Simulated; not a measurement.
Input and command of a calculation (plane waves; scalar-relativistic PAW potentials unless the input names others):

```yaml
crystal:
  lattice:
    - [4.2361165246, 0.0, 0.0]
    - [0.0, 4.2361165246, 0.0]
    - [0.0, 0.0, 2.6904781099]
  atoms:
    - { symbol: Si, position: [0.5, 0.5, 0.5] }
    - { symbol: Si, position: [0.0, 0.0, 0.0] }
    - { symbol: O, position: [0.6874566691, 0.6874566691, 0.0] }
    - { symbol: O, position: [0.1930152168, 0.8069847832, 0.5] }
    - { symbol: O, position: [0.3069847832, 0.3069847832, 0.0] }
    - { symbol: O, position: [0.8069847832, 0.1930152168, 0.5] }
basis:
  ecutwfc: 420
kpoints:
  mp_grid: { grid: [6, 6, 8] }
hamiltonian:
  xc: PBE-sol
scf:
  occupations: { method: gaussian, width: 0.05 }
  max_iter: 80
output:
  forces: true
  eigenvalues: true
  stress: true
```

```bash
dft run input.yaml --threads 1 --pin off --max-ram 2560MiB --backend cpu --events-out ev --progress --plain --runs-dir out
```

Task: What is wrong with this input?

Result: The program refuses it, because of an unknown functional (hamiltonian.xc: "pbe" → "PBE-sol"; the functional meant is spelt pbesol). With the sound run's settings it is accepted.

Abridged log:
```
Error: YAML parse error: error: line 18 column 7: hamiltonian.xc: unknown variant `PBE-sol`, expected one of `lda`, `lda-pw`, `pw92`, `pbe`, `pbesol`, `rpbe`, `revpbe`, `blyp`, `pbe0`, `revpbe0`, `b3lyp`, `b3lyp5`, `hse06`, `wpbeh`, `hiss`, `lc_wpbe`, `cam_b3lyp`, `hf`, `r2scan`, `r2scanh`, `r2scan0`, `r2scan50`
  --> <input>:18:7
   |
16 |   mp_grid: { grid: [6, 6, 8] }
17 | hamiltonian:
18 |   xc: PBE-sol
   |       ^ hamiltonian.xc: unknown variant `PBE-sol`, expected one of `lda`, `lda-pw`, `pw92`, `pbe`, `pbesol`, `rpbe`, `revpbe`, `blyp`, `pbe0`, `revpbe0`, `b3lyp`, `b3lyp5`, `hse06`, `wpbeh`, `hiss`, `lc_wpbe`, `cam_b3lyp`, `hf`, `r2scan`, `r2scanh`, `r2scan0`, `r2scan50`
19 | scf:
20 |   occupations: { method: gaussian, width: 0.05 }
   |
```